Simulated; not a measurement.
# AgAsSe2: a single-point run

The task is a single-point run on AgAsSe2. The structure is shown as the input types it.

Method: density functional or hybrid calculation with the settings of its input, plane waves (as first typed).

2 further runs of the same task are left out: 2 that didn't finish.

### Step 1. Starting point

Symmetry: R-3m, No. 166, trigonal system. Conventional cell: a = 3.895 Å, b = 3.895 Å, c = 19.589 Å, α = 90.00°, β = 90.00°, γ = 120.00°. Ag (site symmetry -3m) is surrounded by 6 Se at 2.83 Å. As (site symmetry -3m) has 6 Se at 2.73 Å as nearest neighbours. Se (site symmetry 3m) is surrounded by 3 As at 2.73 Å and 3 Ag at 2.83 Å.

Structure file:

```xyz
4
Lattice="1.9474 1.1243 6.5298 -1.9474 1.1243 6.5298 0.0000 -2.2486 6.5298" Properties=species:S:1:pos:R:3 pbc="T T T"
Ag    0.0000    0.0000    9.7947
As    0.0000    0.0000    0.0000
Se    0.0000    0.0000    4.9854
Se    0.0000    0.0000   14.6041
```

### Step 2. Running it

Contents of input.yaml:

```yaml
crystal:
  lattice:
    - [1.9473689274, 1.1243139744, 6.5298264522]
    - [-1.9473689274, 1.1243139744, 6.5298264522]
    - [0.0, -2.2486279489, 6.5298264522]
  atoms:
    - { symbol: Ag, position: [0.5, 0.5, 0.5] }
    - { symbol: As, position: [0.0, 0.0, 0.0] }
    - { symbol: Se, position: [0.2544947237, 0.2544947237, 0.2544947237] }
    - { symbol: Se, position: [0.7455052763, 0.7455052763, 0.7455052763] }
kpoints:
  mp_grid: { grid: [6, 6, 6] }
hamiltonian:
  xc: pbe
scf:
  occupations: { method: cold, width: 1.5 }
  n_extra_bands: 5
output:
  forces: true
  stress: true
  eigenvalues: true
```

Launch:

```console
dft run input.yaml --threads 4 --pin off --max-ram 3686MiB --backend cpu --events-out ev --progress --plain --runs-dir out
```

Q: Will this input give a usable result? If not, why, and what should change?

The run converged and reported no error. That alone doesn't make the input a sound one.

The suspect setting: scf.occupations.method is cold; scf.occupations.width is 1.5. A smearing this wide moves electrons out of filled levels into empty ones.

To check: set scf.occupations.method to fermi_dirac and scf.occupations.width to 0.02.

Of two timed runs behind this (inputs of 4 atoms), the shorter needed 2.1 s of wall time and the longer 2.5 s, on 4 threads (processor not recorded). For example: PBE single point, 2.5 s. The program was a development build.
